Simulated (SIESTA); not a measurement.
Crystal: Cu3Pd.

```xyz
4
Lattice="3.6970 0.0000 0.0000 0.0000 3.6970 0.0000 0.0000 0.0000 3.6590" Properties=species:S:1:pos:R:3 pbc="T T T"
Pd    0.0000    0.0000    0.0000
Cu    1.8485    1.8485    0.0000
Cu    1.8485    0.0000    1.8295
Cu    0.0000    1.8485    1.8295
```

- Program: SIESTA 5.4.2
- Task: single point
- Functional: PBEsol
- Potentials or basis: PseudoDojo 0.4 standard (PBEsol files)
- Basis: DZP (energy shift 0.003 Ry; two zetas on semicore shells)
- Grid cutoff: 800 Ry
- Energy shift: 0.003 Ry
- k mesh: 7 × 7 × 7
- Occupations: fermi-dirac, width 0.05 eV
- Spin: no spin polarisation

On this cell: pressure -3.6 GPa; largest force under 0.003 eV/Å; band gap on the k mesh none (metal or under the smearing width).

The same run follows on a disturbed copy (atoms moved at random, drawn with an rms of 0.05 Å):

```xyz
4
Lattice="3.6970 0.0000 0.0000 0.0000 3.6970 0.0000 0.0000 0.0000 3.6590" Properties=species:S:1:pos:R:3 pbc="T T T"
Pd   -0.0330    0.0406    0.0155
Cu    1.8071    1.8094   -0.0141
Cu    1.8607   -0.0333    1.8379
Cu   -0.0060    1.7935    1.8062
```

What does the disturbed cell give?

The energy (extrapolated to zero smearing) moves by +14.1 meV/atom; pressure -3.1 GPa; largest force 1.008 eV/Å; band gap on the k mesh none (metal or under the smearing width).

Forces on the atoms (eV/Å):
```
Pd   0.201 -0.952 -0.263
Cu   0.140  0.440  0.038
Cu  -0.290 -0.091 -0.023
Cu  -0.048  0.605  0.246
```

Stress tensor (GPa, compression positive):
```
-3.37  0.17 -0.04
 0.17 -3.26  0.35
-0.04  0.35 -2.58
```

Caveats: short orbitals over semicore shells can move pressures by several GPa; the basis of atomic orbitals isn't converged, which shifts pressures, moduli and gaps.

Timing: of two timed runs behind this (PBEsol single point; inputs of 4 atoms), the shorter took 93 s of wall time and the longer 98 s, on one thread of Intel Xeon 6975P-C (Granite Rapids). Launch command of the longer: `siesta Cu3Pd.fdf > Cu3Pd.out 2>&1`. The hosts were shared with other jobs, which can slow a run.
